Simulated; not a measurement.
# KYO2: a two-dimensional strain map, part 2 of 2

Aim: for KYO2, map the energy over biaxial and axial strain.

DFT LDA, scalar-relativistic, plane waves, PAW.

### 13 p = -0.050, q = -0.025

Contents of input.yaml:

```yaml
crystal:
  lattice:
    - [1.6418355195, 0.9479141791, 6.0392432489]
    - [-1.6418355195, 0.9479141791, 6.0392432489]
    - [0.0, -1.8958283583, 6.0392432489]
  atoms:
    - { symbol: K, position: [0.0, 0.0, 0.0] }
    - { symbol: "Y", position: [0.5, 0.5, 0.5] }
    - { symbol: O, position: [0.22872689, 0.22872689, 0.22872689] }
    - { symbol: O, position: [0.77127311, 0.77127311, 0.77127311] }
basis:
  ecutwfc: 420
kpoints:
  mp_grid: { grid: [9, 9, 9] }
hamiltonian:
  xc: lda
scf:
  occupations: { method: gaussian, width: 0.05 }
output:
  forces: true
  stress: true
  eigenvalues: true
```

What it wrote (excerpt; [...] marks lines left out):

```text
Warning: RAYON_NUM_THREADS=1 ignored (pool sized by the plan → 1); use --threads N
[...]
Pseudopotentials: kind: paw
Pseudopotential: K, paw, valence charge 9, recommended cutoff 420 eV (normal), K.paw
Pseudopotential: Y, paw, valence charge 11, recommended cutoff 420 eV (normal), Y.paw
Pseudopotential: O, paw, valence charge 6, recommended cutoff 420 eV (normal), O.paw
Functional definition: SPW92
[...]
Crystal: 4 atoms, lattice volume = 56.394 Å³
Basis set: ecut = 420 eV, 1113 PW (Γ), FFT grids on a1−a3, a2−a3, a3
Bands: 20, of which v1, the nominal top of the filled ones, is band 16 counted from 1 (15 counted from 0)
Symmetry: 12 space group operations
Space group: R-3m (ITA 166), of the structure as read, at distance tolerance 3.8e-5 Å
k-points: 85 of 729
[...]
SCF iter   1: F=—  HF=-6358.761449 eV  |F-HF|=—  |Δ(HF+E_count)|=         —  Δρ=1.75e-2  dr2=1.61e-1  ethr=1.77e-3  ⟨swp⟩=6.3  Hψ=8966  notcnv=0
[...]
SCF iter   6: F=-6358.720597 eV  HF=-6358.720597 eV  |F-HF|=4.37e-8  |Δ(HF+E_count)|=   8.78e-7  Δρ=1.86e-5  dr2=8.84e-8  ethr=3.13e-10  ⟨swp⟩=3.2  Hψ=7124  notcnv=0
[...]
SCF converged after 6 iterations
Free energy (F): -6358.720597 eV
[...]
E sigma→0 (E₀):  -6358.720597 eV
Fermi energy:    10.316071 eV
[...]
--- Forces (eV/Å), atoms counted from 1 ---
  atom   1  K      0.00000000     0.00000000     0.00000000
  atom   2  Y     -0.00000000    -0.00000000    -0.00000000
  atom   3  O      0.00000000    -0.00000000     0.80022468
  atom   4  O      0.00000000     0.00000000    -0.80022468
[...]
--- Stress (GPa, compression-positive) ---
       13.764040       0.000000       0.000000
        0.000000      13.764040       0.000000
        0.000000       0.000000       6.389316
  P = ⅓ Tr σ = 11.3058 GPa (113.058 kbar)
--- Band table (eV; the first three rows and the last of 85) ---
  k-point 0: bands = ["-30.2754", "-19.6018", "-11.4451", "-9.9474", "-9.9474", "-7.1274", "-5.6340", "-2.8435", "-2.7126", "-2.7126", "5.4126", "6.2462", "6.2462", "7.9840", "8.3387", "8.3387", "13.1175", "14.7676", "14.9237", "14.9237"]
[...]
```

Wall time 4.6 s (1 thread of an Arm CPU, shared host); peak memory 0.36 GiB.

### 14 At p = -0.050, q = 0.025

Edit input.yaml of step 13 so:

```diff
@@ -2,5 +2,5 @@
   lattice:
-    - [1.6418355195, 0.9479141791, 6.0392432489]
-    - [-1.6418355195, 0.9479141791, 6.0392432489]
-    - [0.0, -1.8958283583, 6.0392432489]
+    - [1.6418355195, 0.9479141791, 6.3489480309]
+    - [-1.6418355195, 0.9479141791, 6.3489480309]
+    - [0.0, -1.8958283583, 6.3489480309]
   atoms:
```

What it wrote (excerpt; [...] marks lines left out):

```text
[...]
SCF converged after 7 iterations
Free energy (F): -6358.735143 eV
[...]
E sigma→0 (E₀):  -6358.735143 eV
Fermi energy:    9.738270 eV
[...]
--- Forces (eV/Å), atoms counted from 1 ---
  atom   1  K      0.00000000    -0.00000000     0.00000000
  atom   2  Y      0.00000000    -0.00000000    -0.00000000
  atom   3  O      0.00000000    -0.00000000     0.31016732
  atom   4  O      0.00000000     0.00000000    -0.31016732
[...]
--- Stress (GPa, compression-positive) ---
        9.263437       0.000000       0.000000
        0.000000       9.263437       0.000000
        0.000000       0.000000      -4.539523
  P = ⅓ Tr σ = 4.6625 GPa (46.625 kbar)
--- Band table (eV; the first three rows and the last of 85) ---
  k-point 0: bands = ["-31.0426", "-20.4737", "-12.0523", "-10.7010", "-10.7010", "-7.6223", "-6.2719", "-3.7116", "-3.5923", "-3.5923", "4.9061", "5.9483", "5.9483", "7.3265", "7.7999", "7.7999", "12.0518", "13.9897", "14.2961", "14.2961"]
[...]
```

It took 4.9 s on 1 thread of an Arm CPU, shared host; peak memory 0.36 GiB.

### 15 p = -0.025, q = -0.050

Edit input.yaml of step 14 so:

```diff
@@ -2,5 +2,5 @@
   lattice:
-    - [1.6418355195, 0.9479141791, 6.3489480309]
-    - [-1.6418355195, 0.9479141791, 6.3489480309]
-    - [0.0, -1.8958283583, 6.3489480309]
+    - [1.6850417173, 0.9728592891, 5.8843908579]
+    - [-1.6850417173, 0.9728592891, 5.8843908579]
+    - [0.0, -1.9457185782, 5.8843908579]
   atoms:
```

What it wrote (excerpt; [...] marks lines left out):

```text
[...]
SCF converged after 6 iterations
Free energy (F): -6358.838277 eV
[...]
E sigma→0 (E₀):  -6358.838277 eV
Fermi energy:    9.966799 eV
[...]
--- Forces (eV/Å), atoms counted from 1 ---
  atom   1  K      0.00000000     0.00000000    -0.00000000
  atom   2  Y     -0.00000000     0.00000000    -0.00000000
  atom   3  O     -0.00000000    -0.00000000     0.55511218
  atom   4  O      0.00000000     0.00000000    -0.55511218
[...]
--- Stress (GPa, compression-positive) ---
        5.867998       0.000000      -0.000000
        0.000000       5.867998      -0.000000
       -0.000000      -0.000000       7.020486
  P = ⅓ Tr σ = 6.2522 GPa (62.522 kbar)
--- Band table (eV; the first three rows and the last of 85) ---
  k-point 0: bands = ["-30.8057", "-19.7642", "-11.7837", "-10.5463", "-10.5463", "-7.4105", "-6.1041", "-3.0961", "-2.9900", "-2.9900", "5.2198", "5.8617", "5.8617", "7.7725", "7.9843", "7.9843", "12.7191", "14.3143", "14.3143", "14.5142"]
[...]
```

Run time: 4.4 s. Hardware: 1 thread of an Arm CPU, shared host; peak memory 0.36 GiB.

### 16 At p = -0.025, q = 0.000

Edit input.yaml of step 15 so:

```diff
@@ -2,5 +2,5 @@
   lattice:
-    - [1.6850417173, 0.9728592891, 5.8843908579]
-    - [-1.6850417173, 0.9728592891, 5.8843908579]
-    - [0.0, -1.9457185782, 5.8843908579]
+    - [1.6850417173, 0.9728592891, 6.1940956399]
+    - [-1.6850417173, 0.9728592891, 6.1940956399]
+    - [0.0, -1.9457185782, 6.1940956399]
   atoms:
```

What it wrote (excerpt; [...] marks lines left out):

```text
[...]
SCF converged after 7 iterations
Free energy (F): -6358.876612 eV
[...]
E sigma→0 (E₀):  -6358.876612 eV
Fermi energy:    9.387752 eV
[...]
--- Forces (eV/Å), atoms counted from 1 ---
  atom   1  K      0.00000000     0.00000000     0.00000000
  atom   2  Y      0.00000000     0.00000000     0.00000000
  atom   3  O      0.00000000    -0.00000000     0.12736381
  atom   4  O      0.00000000     0.00000000    -0.12736381
[...]
--- Stress (GPa, compression-positive) ---
        1.982141       0.000000       0.000000
        0.000000       1.982141      -0.000000
        0.000000      -0.000000      -2.795339
  P = ⅓ Tr σ = 0.3896 GPa (3.896 kbar)
--- Band table (eV; the first three rows and the last of 85) ---
  k-point 0: bands = ["-31.5638", "-20.6056", "-12.4106", "-11.2909", "-11.2909", "-7.9174", "-6.7338", "-3.9327", "-3.8372", "-3.8372", "4.6957", "5.5356", "5.5356", "7.0984", "7.4132", "7.4132", "11.7315", "13.6106", "13.7241", "13.7241"]
[...]
```

Wall time 5.6 s (1 thread of an Arm CPU, shared host); peak memory 0.36 GiB.

### 17 p = -0.025, q = 0.050

Edit input.yaml of step 16 so:

```diff
@@ -2,5 +2,5 @@
   lattice:
-    - [1.6850417173, 0.9728592891, 6.1940956399]
-    - [-1.6850417173, 0.9728592891, 6.1940956399]
-    - [0.0, -1.9457185782, 6.1940956399]
+    - [1.6850417173, 0.9728592891, 6.5038004219]
+    - [-1.6850417173, 0.9728592891, 6.5038004219]
+    - [0.0, -1.9457185782, 6.5038004219]
   atoms:
```

What it wrote (excerpt; [...] marks lines left out):

```text
[...]
SCF converged after 7 iterations
Free energy (F): -6358.739384 eV
[...]
E sigma→0 (E₀):  -6358.739384 eV
Fermi energy:    8.860329 eV
[...]
--- Forces (eV/Å), atoms counted from 1 ---
  atom   1  K      0.00000000     0.00000000    -0.00000000
  atom   2  Y      0.00000000     0.00000000     0.00000000
  atom   3  O     -0.00000000     0.00000000    -0.31820014
  atom   4  O      0.00000000    -0.00000000     0.31820014
[...]
--- Stress (GPa, compression-positive) ---
       -0.537404       0.000000      -0.000000
        0.000000      -0.537404       0.000000
       -0.000000       0.000000     -11.450395
  P = ⅓ Tr σ = -4.1751 GPa (-41.751 kbar)
--- Band table (eV; the first three rows and the last of 85) ---
  k-point 0: bands = ["-32.2704", "-21.4218", "-12.9863", "-11.9867", "-11.9867", "-8.3493", "-7.2864", "-4.7382", "-4.6596", "-4.6596", "4.2363", "5.2684", "5.2684", "6.5101", "6.9373", "6.9373", "10.7829", "12.8583", "13.1393", "13.1393"]
[...]
```

Run time: 6.5 s. Hardware: 1 thread of an Arm CPU, shared host; peak memory 0.37 GiB.

### 18 p = 0.000, q = -0.025

Edit input.yaml of step 17 so:

```diff
@@ -2,5 +2,5 @@
   lattice:
-    - [1.6850417173, 0.9728592891, 6.5038004219]
-    - [-1.6850417173, 0.9728592891, 6.5038004219]
-    - [0.0, -1.9457185782, 6.5038004219]
+    - [1.7282479152, 0.9978043991, 6.0392432489]
+    - [-1.7282479152, 0.9978043991, 6.0392432489]
+    - [0.0, -1.9956087982, 6.0392432489]
   atoms:
```

What it wrote (excerpt; [...] marks lines left out):

```text
Warning: RAYON_NUM_THREADS=1 ignored (pool sized by the plan → 1); use --threads N
[...]
[... 5 set-up lines as earlier in the session ...]
[...]
Crystal: 4 atoms, lattice volume = 62.486 Å³
Basis set: ecut = 420 eV, 1227 PW (Γ), FFT grids on a1−a3, a2−a3, a3
Bands: 20, of which v1, the nominal top of the filled ones, is band 16 counted from 1 (15 counted from 0)
[... 2 set-up lines as earlier in the session ...]
k-points: 85 of 729
[...]
SCF iter   1: F=—  HF=-6358.913727 eV  |F-HF|=—  |Δ(HF+E_count)|=         —  Δρ=1.69e-2  dr2=1.71e-1  ethr=1.77e-3  ⟨swp⟩=6.2  Hψ=8692  notcnv=0
[...]
SCF iter   6: F=-6358.872465 eV  HF=-6358.872465 eV  |F-HF|=3.40e-8  |Δ(HF+E_count)|=   3.65e-8  Δρ=8.03e-6  dr2=4.93e-8  ethr=3.13e-10  ⟨swp⟩=5.2  Hψ=7426  notcnv=0
[...]
SCF converged after 6 iterations
Free energy (F): -6358.872465 eV
[...]
E sigma→0 (E₀):  -6358.872465 eV
Fermi energy:    9.065769 eV
[...]
--- Forces (eV/Å), atoms counted from 1 ---
  atom   1  K      0.00000000     0.00000000    -0.00000000
  atom   2  Y      0.00000000    -0.00000000     0.00000000
  atom   3  O      0.00000000     0.00000000    -0.01057613
  atom   4  O      0.00000000    -0.00000000     0.01057613
[...]
--- Stress (GPa, compression-positive) ---
       -4.241362       0.000000       0.000000
        0.000000      -4.241362      -0.000000
        0.000000      -0.000000      -1.270951
  P = ⅓ Tr σ = -3.2512 GPa (-32.512 kbar)
--- Band table (eV; the first three rows and the last of 85) ---
  k-point 0: bands = ["-32.0767", "-20.7520", "-12.7832", "-11.8476", "-11.8476", "-8.1638", "-7.1267", "-4.1505", "-4.0737", "-4.0737", "4.5316", "5.1856", "5.1856", "6.9118", "7.0908", "7.0908", "11.3393", "13.1645", "13.1645", "13.4261"]
[...]
```

Wall time 4.8 s (1 thread of an Arm CPU, shared host); peak memory 0.37 GiB.

### 19 At p = 0.000, q = 0.025

Edit input.yaml of step 18 so:

```diff
@@ -2,5 +2,5 @@
   lattice:
-    - [1.7282479152, 0.9978043991, 6.0392432489]
-    - [-1.7282479152, 0.9978043991, 6.0392432489]
-    - [0.0, -1.9956087982, 6.0392432489]
+    - [1.7282479152, 0.9978043991, 6.3489480309]
+    - [-1.7282479152, 0.9978043991, 6.3489480309]
+    - [0.0, -1.9956087982, 6.3489480309]
   atoms:
```

What it wrote (excerpt; [...] marks lines left out):

```text
[...]
SCF converged after 6 iterations
Free energy (F): -6358.767341 eV
[...]
E sigma→0 (E₀):  -6358.767341 eV
Fermi energy:    8.525089 eV
[...]
--- Forces (eV/Å), atoms counted from 1 ---
  atom   1  K      0.00000000    -0.00000000     0.00000000
  atom   2  Y      0.00000000    -0.00000000     0.00000000
  atom   3  O      0.00000000    -0.00000000    -0.40360704
  atom   4  O      0.00000000     0.00000000     0.40360704
[...]
--- Stress (GPa, compression-positive) ---
       -6.318229      -0.000000       0.000000
        0.000000      -6.318229      -0.000000
        0.000000      -0.000000      -9.087563
  P = ⅓ Tr σ = -7.2413 GPa (-72.413 kbar)
--- Band table (eV; the first three rows and the last of 85) ---
  k-point 0: bands = ["-32.7747", "-21.5394", "-13.3734", "-12.5354", "-12.5354", "-8.6091", "-7.6762", "-4.9262", "-4.8658", "-4.8658", "4.0572", "4.8930", "4.8930", "6.3076", "6.5860", "6.5860", "10.4638", "12.5593", "12.6122", "12.6122"]
[...]
```

Wall time 5 s (1 thread of an Arm CPU, shared host); peak memory 0.37 GiB.

### 20 All points together

Energy above the undisturbed cell in meV/atom; points alike by symmetry are filled in, and a dash was not computed:

| p \ q | -0.050 | -0.025 | 0.000 | 0.025 | 0.050 |
| --- | --- | --- | --- | --- | --- |
| -0.050 | 50.8 | 29.7 | 21.7 | 26.1 | 42.0 |
| -0.025 | 0.3 | – | -9.3 | – | 25.0 |
| 0.000 | -6.2 | -8.3 | 0.0 | 18.0 | 45.2 |
| 0.025 | – | – | – | – | – |
| 0.050 | 84.5 | – | 113.3 | – | 173.1 |

Pressure in GPa:

```
 p \ q  -0.050  -0.025  0.000  0.025  0.050
-0.050    15.3    11.3    7.8    4.7    1.9
-0.025     6.3       –    0.4      –   -4.2
 0.000    -0.8    -3.3   -5.4   -7.2   -8.9
 0.025       –       –      –      –      –
 0.050   -10.6       –  -13.2      –  -15.1
```

Gap on the mesh in eV:

| p \ q | -0.050 | -0.025 | 0.000 | 0.025 | 0.050 |
| --- | --- | --- | --- | --- | --- |
| -0.050 | 3.96 | 3.96 | 3.93 | 3.88 | 3.81 |
| -0.025 | 3.97 | – | 3.95 | – | 3.85 |
| 0.000 | 3.94 | 3.95 | 3.94 | 3.88 | 3.67 |
| 0.025 | – | – | – | – | – |
| 0.050 | 3.75 | – | 3.53 | – | 3.25 |

### 21 Outcome

What follows sums up all 2 parts.

| quantity | value |
| --- | --- |
| highest point | 173.1 meV/atom at (p, q) = (0.050, 0.050) |
| lowest point away from the origin | -9.3 meV/atom at (-0.025, 0.000) |

In words: Of the points run, the lowest is (-0.025, 0.000), 9.3 meV/atom below the undisturbed cell, which was taken as given and not relaxed at this level. At |p| = |q| = 0.050, points where p and q have the same sign cost 112.0 meV/atom on average, those of opposite sign 63.2: stretching in the plane is cheaper with a contraction along z. The gap on the mesh runs from 3.25 to 3.97 eV over the map.
